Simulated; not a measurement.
# RbAu: computed DOS

```
CELL_PARAMETERS angstrom
4.10459 0.00000 0.00000
0.00000 4.10459 0.00000
0.00000 0.00000 4.10459
ATOMIC_POSITIONS crystal
Rb 0.50000 0.50000 0.50000
Au 0.00000 0.00000 0.00000
```

The cell is the one relaxed in the Materials Project (mp-30373), not relaxed further here; entries there can be hypothetical.

No spin–orbit coupling, which matters for the heavy atoms here.

These are results of an electronic-structure code, DFT, r2SCAN, all-electron LAPW, scalar-relativistic, not measurements.

Numerical set-up: a Γ-centred 7×7×7 k mesh, Fermi–Dirac smearing of 0.01 eV, basis error target 0.25 meV/atom, no spin polarisation.

States per eV and cell, averaged over 0.6 eV, from -11.8 to 6.0 eV, with energies (bin centres) from the valence-band top; empty bins are left out. The partial columns, the largest 4 alone, are projections on Löwdin-orthogonalised atomic shells (those that the program's projection atoms carry: the occupied ones and, for some elements, an empty d or f shell; other empty shells have no column), summed over atoms of an element. Weights on diffuse s and p shells depend on that basis and aren't pure angular character.

```
E (eV)  total  Au 5d  Rb 4p  Au 6s  Rb 5s
 -11.6  10.00   0.04   9.87   0.05   0.04
  -3.8   0.06   0.00   0.00   0.02   0.03
  -3.2   4.65   3.95   0.02   0.44   0.20
  -2.6  12.60  12.11   0.05   0.30   0.11
  -2.0   1.17   0.29   0.03   0.72   0.13
  -1.4   1.33   0.18   0.02   1.06   0.04
  -0.8   0.18   0.01   0.00   0.17   0.00
  -0.2   0.01   0.00   0.00   0.01   0.00
   1.0   0.14   0.00   0.00   0.01   0.11
   1.6   0.45   0.01   0.00   0.04   0.33
   2.2   1.65   0.01   0.01   0.08   0.74
   2.8   1.43   0.01   0.00   0.10   0.38
   3.4   1.15   0.01   0.00   0.04   0.07
   4.0   0.97   0.00   0.00   0.03   0.04
   4.6   1.37   0.01   0.00   0.04   0.10
   5.2   1.56   0.00   0.00   0.04   0.15
   5.8   2.69   0.01   0.00   0.01   0.11
```

(1) Which of the resolved shells contributes most in the top eV of the valence band?

(2) Where is the centre of the filled Au 5d states between -14 eV and the top of the filled states?

Results:

(1) Au 6s, with 91 % of all states there; Au 5d follows with 2 %.

(2) -2.78 eV from the valence-band top.

The run behind this (2 atoms in its input) took 24 s (wall time) on one thread (processor not recorded). The program was a development build.
